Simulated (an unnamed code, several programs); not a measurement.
An 8-atom cell of LiNbF6 (R-3) from a materials database, relaxed with PBE in the unnamed code (plane waves, PAW): space group R-3 (No. 148), trigonal; conventional cell a = 5.624 Å, c = 13.811 Å, 15.76 Å³ an atom. Around Li lie 6 F at 2.06 Å; around Nb lie 6 F at 1.92 Å; around F lie 1 Nb at 1.92 Å and 1 Li at 2.06 Å. The cell was then scaled with its shape and fractional coordinates held, which makes it stiffer than a relaxed compression. No spin polarisation and no zero-point or thermal motion.

```
V (Å³/atom)  E (meV/atom)
     14.815         19.30
     15.288          4.48
     15.761          0.00
     16.707         15.49
```

(1) Pass a cubic E = c₀ + c₁u + c₂u² + c₃u³, with u = V − 15.643 Å³, through these points.

(2) Where is the minimum, and what bulk modulus follows?

(3) Predict the energy and the pressure at the withheld volume, 16.234 Å³.

Results:

(1) c₀ = 0.24, c₁ = -4.394, c₂ = 20.353, c₃ = -2.5868 (meV and Å³).

(2) dE/du = 0 at u = +0.110, so V₀ = 15.75 Å³. B = V₀ d²E/dV² = 15.75 × (2c₂ + 6c₃u) = 15.75 × 38.995 = 614 meV/Å³, and 1 meV/Å³ is 0.16022 GPa: 98 GPa. A third-order Birch-Murnaghan fit to all five points gives 15.75 Å³ and 97 GPa.

(3) With u = +0.591: E ≈ 4.22 meV and P = −dE/dV ≈ -2.72 GPa. The run gives 4.18 meV and, from its stress, -2.71 GPa.

Cost: 5 of the runs behind this (PBE single point; inputs of 8 atoms) needed 1.7 to 2 s of wall time each (median 1.8 s), on 2 threads of Arm Neoverse V2. Launch command: `dft run input.yaml --threads 2 --pin off --max-ram 3686MiB --backend cpu --events-out ev --progress --plain --runs-dir out`. The hosts were shared, and the unnamed code was a development build.
